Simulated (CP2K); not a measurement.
Runs of CP2K 2026.2 on AlIr. It takes space group Pm-3m (No. 221, cubic). Conventional cell: a = 2.995 Å, b = 2.995 Å, c = 2.995 Å, α = 90.00°, β = 90.00°, γ = 90.00°. Around Ir (site symmetry m-3m) lie 8 Al at 2.59 Å. Al (site symmetry m-3m) has 8 Ir at 2.59 Å as nearest neighbours. The cell comes from a database or a generator and needn't be the stable form of this composition.

```tsv
task	level	potentials or basis	smearing	EPS_DEFAULT	NGRIDS	points a segment of the path (NPOINTS)	bands added on the path	CUTOFF of the grids	gap on the mesh (eV)	pressure (GPa)	V0 of scaled cells (Å³/atom)	B0 (GPa)
band structure	LDA	GTH_POTENTIALS Ir GTH-PADE-q17, Al GTH-PADE-q3; TZVP-MOLOPT-PBE-GTH basis	fermi-dirac 0.01 eV	1.0E-9	4	6	4	450 Ry	none	-16.1	-	-
equation of state	r2SCAN	POTENTIAL_UZH Ir GTH-SCAN-q17, Al GTH-SCAN-q3; TZVP-MOLOPT-SCAN-GTH basis	fermi-dirac 0.05 eV	1.0E-10	5	-	-	675 Ry	-	-	13.19	264
equation of state	r2SCAN	POTENTIAL_UZH Ir GTH-SCAN-q17, Al GTH-SCAN-q3; TZVP-MOLOPT-SCAN-GTH basis	fermi-dirac 0.01 eV	1.0E-10	4	-	-	675 Ry	-	-	13.19	265
band structure	r2SCAN	POTENTIAL_UZH Ir GTH-SCAN-q17, Al GTH-SCAN-q3; TZVP-MOLOPT-SCAN-GTH basis	fermi-dirac 0.05 eV	1.0E-9	4	6	6	675 Ry	none	(a)	-	-
```

Alike in all rows: no spin polarisation; cell as given; k mesh 9 × 9 × 9.

Problem. Estimate the missing entries.

Solution. (a) -4.5.

Caveats: the basis of atomic orbitals isn't converged, which shifts pressures, moduli and gaps; so large a pressure means that the cell lies far from this level's equilibrium, or that cutoff or potentials fall short (some runs).

A k mesh can miss the band edges, and the runs leave out spin-orbit coupling on Ir.

A gap of «none» marks a metal or a gap under the smearing width.

Not every run made on this cell is shown here.

Wall times with 2 atoms in the input: LDA band structure, 52 s; r2SCAN band structure, 84 s; r2SCAN equation of state (2 runs), 6.1 to 9.8 min each. They ran on one thread of various Arm Neoverse and Intel Xeon processors. This isn't a like-for-like benchmark. The hosts were shared, so the times are rough.
